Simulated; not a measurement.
A run of the program:

File input:

```
crystal:
  lattice:
    - [4.3113997005, 0.0, 0.0]
    - [-2.1556998503, 3.7337816665, 0.0]
    - [0.0, 0.0, 7.08878558]
  atoms:
    - { symbol: In, position: [0.3333333333, 0.6666666667, 0.00058814] }
    - { symbol: In, position: [0.6666666667, 0.3333333333, 0.50058814] }
    - { symbol: As, position: [0.3333333333, 0.6666666667, 0.37491186] }
    - { symbol: As, position: [0.6666666667, 0.3333333333, 0.87491186] }
hamiltonian:
  xc: pbe0
  pseudopotentials: { kind: paw }
kpoints:
  mp_grid: { grid: [6, 6, 4] }
scf:
  occupations: { method: fermi_dirac, width: 0.05 }
output:
  forces: true
  stress: true
  eigenvalues: true
```

Hardware: 1 × NVIDIA H100 80GB HBM3 with 2 threads of AMD EPYC 7R13 Processor (Zen 3) (shared host).

Problem. How long does it take, and how much memory?

Solution. It took 35 s on 1 × NVIDIA H100 80GB HBM3 with 2 threads of AMD EPYC 7R13 Processor (Zen 3), with other jobs on the host, peak memory 4 GiB. Counts: scf iterations 27, plane waves 2237, k points 21, bands 34.
